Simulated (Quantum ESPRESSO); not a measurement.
A calculation with Quantum ESPRESSO 7.5 of InAs (native input, structure typed inline):

File pw.in:

```
&CONTROL
  calculation = 'scf'
  prefix = 'pwscf'
  outdir = './tmp'
  pseudo_dir = './pseudo'
  tprnfor = .true.
  tstress = .true.
  disk_io = 'low'
/
&SYSTEM
  ibrav = 0
  nat = 4
  ntyp = 2
  ecutwfc = 55
  ecutrho = 440
  nbnd = 26
  occupations = 'smearing'
  smearing = 'fd'
  degauss = 0.00367493
/
&ELECTRONS
  conv_thr = 8d-10
  electron_maxstep = 120
  mixing_beta = 0.5
/
ATOMIC_SPECIES
In   114.8180 In.pbe-dn-rrkjus_psl.0.2.2.UPF
As    74.9216 As.pbe-n-rrkjus_psl.0.2.UPF
CELL_PARAMETERS angstrom
   4.3113997005    0.0000000000    0.0000000000
  -2.1556998503    3.7337816665    0.0000000000
   0.0000000000    0.0000000000    7.0887855800
ATOMIC_POSITIONS crystal
In     0.3333333333    0.6666666667    0.0005881400
In     0.6666666667    0.3333333333    0.5005881400
As     0.3333333333    0.6666666667    0.3749118600
As     0.6666666667    0.3333333333    0.8749118600
K_POINTS automatic
7 7 4 0 0 0
```

Contents of pp_density.in:

```
&INPUTPP
  prefix = 'pwscf'
  outdir = './tmp'
  filplot = 'density.dat'
  plot_num = 0
/
&PLOT
  nfile = 1
  filepp(1) = 'density.dat'
  iflag = 3
  output_format = 6
  fileout = 'density.cube'
/
```

Contents of pp_potential.in:

```
&INPUTPP
  prefix = 'pwscf'
  outdir = './tmp'
  filplot = 'potential.dat'
  plot_num = 11
/
&PLOT
  nfile = 1
  filepp(1) = 'potential.dat'
  iflag = 3
  output_format = 6
  fileout = 'potential.cube'
/
```

Potentials or basis: SSSP 1.3 efficiency PBE.

The run is started by

```console
$ OMP_NUM_THREADS=1 pw.x -in pw.in > pw.out
$ OMP_NUM_THREADS=1 pp.x -in pp_density.in > pp_density.out
$ OMP_NUM_THREADS=1 pp.x -in pp_potential.in > pp_potential.out
```

Measurements of this composition are mostly on another form, of space group No. 216.

Question: Write the same calculation in another form: ASE script, structure from a POSCAR.

Answer: As run:

Contents of run.py:

```python
import numpy as np
from ase.calculators.espresso import Espresso, EspressoProfile
from ase.io import read

atoms = read('POSCAR')

input_data = {
    'control': {'calculation': 'scf', 'prefix': 'pwscf', 'outdir': './tmp', 'tprnfor': True, 'tstress': True, 'disk_io': 'nowf'},
    'system': {'ecutwfc': 55.0, 'ecutrho': 440.0, 'nbnd': 26, 'occupations': 'smearing', 'smearing': 'fd', 'degauss': 0.00367493},
    'electrons': {'conv_thr': 8e-10, 'electron_maxstep': 120, 'mixing_beta': 0.5},
}
pseudopotentials = {'In': 'In.pbe-dn-rrkjus_psl.0.2.2.UPF', 'As': 'As.pbe-n-rrkjus_psl.0.2.UPF'}
profile = EspressoProfile(command='pw.x', pseudo_dir='pseudo')
dft = Espresso(profile=profile, input_data=input_data, pseudopotentials=pseudopotentials, kpts=(7, 7, 4), koffset=(0, 0, 0))
atoms.calc = dft

print(f'energy {atoms.get_potential_energy():.8f} eV')
print('forces (eV/A)')
print(np.round(atoms.get_forces(), 6))
print('stress (eV/A^3, Voigt)')
print(np.round(atoms.get_stress(), 8))
print(f'Fermi level {dft.get_fermi_level():.4f} eV')
```

The input POSCAR:

```
InAs
1.0
    4.3113997005      0.0000000000      0.0000000000
   -2.1556998503      3.7337816665      0.0000000000
    0.0000000000      0.0000000000      7.0887855800
In As
2 2
Direct
    0.3333333333      0.6666666667      0.0005881400
    0.6666666667      0.3333333333      0.5005881400
    0.3333333333      0.6666666667      0.3749118600
    0.6666666667      0.3333333333      0.8749118600
```

Potentials or basis: SSSP 1.3 efficiency PBE.

Launch:

```console
$ OMP_NUM_THREADS=1 python run.py
```

Both were run:

|  | native input, structure typed inline | ASE script, structure from a POSCAR |
| --- | --- | --- |
| Pressure | 2.0 GPa | 2.0 GPa |
| Largest force | 0.010 eV/Å | 0.010 eV/Å |
| Band gap on the k mesh | none (metal or under the smearing width) | none (metal or under the smearing width) |

Keys that steer only the numerical path or the files written may differ.

Caveat: this crystal is a semiconductor, whose small gap the functional closes, so the metal is an error of the method.

Of two timed runs behind this (PBE single point; inputs of 4 atoms), the shorter needed 91 s of wall time and the longer 99 s, on one thread of Intel Xeon at 2.7 GHz. The hosts were shared with other jobs, which can slow a run.
